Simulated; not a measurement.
SiMo3 polymorphs, one row open

Level of theory: DFT PBE, scalar-relativistic, plane waves, PAW. Settings: cutoff 420 eV, Γ-centred meshes spaced at most about 0.3 Å⁻¹, and about 0.25 Å⁻¹ or finer for metals (2π included), Gaussian smearing. No spin polarisation.

Temperature and zero-point effects are left out. Rows are sorted by volume; energies count from the lowest form computed. Coordination counts Mo atoms around Si (those within 1.25 times the shortest such distance or 1.15 times the sum of covalent radii, 1.27 where that leaves under three; a plus sign parts nearer from farther groups). The table shows 5 of 10 forms computed.

| row | form | source | atoms | coordination | V (Å³/atom) | gap on mesh (eV) | ΔE (meV/atom) |
| --- | --- | --- | --- | --- | --- | --- | --- |
| 1 | A15 type, Pm-3n | COD | 8 | Si 12 | 14.8 | 0 | 0 |
| 2 | BiF3 (D0_3) type, Fm-3m | invented | 4 | Si 8+6 | 14.9 | 0 | 262 |
| 3 | Ni3Sn (D0_19) type, P6_3/mmc | invented | 8 | Si 12 | 15.0 | 0 | 232 |
| 4 | Cu3Au (L1_2) type, Pm-3m | invented | 4 | Si 12 | 15.0 | 0 | ? |
| 5 | P4/mmm | invented | 4 | Si 10 | 15.0 | 0 | 255 |

The cell of row 4:

```
CELL_PARAMETERS angstrom
3.91512 0.00000 0.00000
0.00000 3.91512 0.00000
0.00000 0.00000 3.91512
ATOMIC_POSITIONS crystal
Si 0.00000 0.00000 0.00000
Mo 0.00000 0.50000 0.50000
Mo 0.50000 0.00000 0.50000
Mo 0.50000 0.50000 0.00000
```

Task: Estimate the missing energy, and say where the row ranks.

Result: 0.35 eV/atom, which puts it above row 2, the highest in the table. Counting Mo atoms around Si, row 4 and the lowest form (row 1) both have Si 12.

The lowest form is a structure that the Crystallography Open Database (COD) lists.

Cells relaxed within their symmetry can be saddle points. Some candidate types were left out of the draw beforehand, so a known form may be missing.

The A15 form lies well below every other structure listed, in line with its being the known structure of this silicide. The number of Mo neighbours around Si can't explain this: rows 1, 3 and 4 all have Si 12, yet row 4 lies 0.35 eV/atom above row 1. What differs is the shape of the shell and the metal network. In A15, Si sits in an icosahedron and Mo forms chains with short Mo–Mo contacts, whereas the Cu3Au and Ni3Sn types are ordered variants of fcc and hcp packing. With a roughly half-filled d band, Mo disfavours such packings as an element too, so the preference for A15 probably comes from Mo d–d bonding that places the Fermi level more favourably between bonding and antibonding states. Volume is a poor guide beyond the lowest form, since the BiF3 type is denser than the Ni3Sn type but higher in energy. The ranking compares polymorphs only and doesn't show whether A15 is stable against decomposition into Mo and a silicon-richer silicide.
